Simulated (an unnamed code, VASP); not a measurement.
# Two plane-wave programs on Na2S

```xyz
3
Lattice="0.0000 3.2836 3.2836 3.2836 0.0000 3.2836 3.2836 3.2836 0.0000" Properties=species:S:1:pos:R:3 pbc="T T T"
Na    1.6418    1.6418    1.6418
Na    4.9254    4.9254    4.9254
S     0.0000    0.0000    0.0000
```

The cell comes from a database or a generator and needn't be the stable form of this composition.

Alike in both runs: functional PBE; k mesh 8 × 8 × 8; occupations gaussian, width 0.02 eV; no spin polarisation.

The unnamed code relaxed the structure, and its values are those at the end. VASP's run is a single point on that final structure, the one shown.

|  | VASP | unnamed code |
| --- | --- | --- |
| version | VASP 6.6.1 | unnamed code |
| potentials or method | VASP PAW PBE potentials, release 64 (Na_pv, S) | scalar-relativistic, plane waves, PAW |
| plane-wave cutoff (eV) | 520 | 420 |
| valence electrons in the cell | 20 | 24 |

|  | VASP | unnamed code | unnamed code less VASP |
| --- | --- | --- | --- |
| gap on the k mesh at the Fermi level (eV) | 2.45 | 2.45 | +0.002 |
| least direct gap on the mesh (eV) | 2.45 | 2.45 | +0.002 |
| pressure (GPa) | 0.0 | 0.0 | -0.01 |

With one functional, cell and mesh, what is left measures potentials, basis and numerics. The two sets of potentials don't hold the same shells in valence.

A k mesh can miss the band edges.
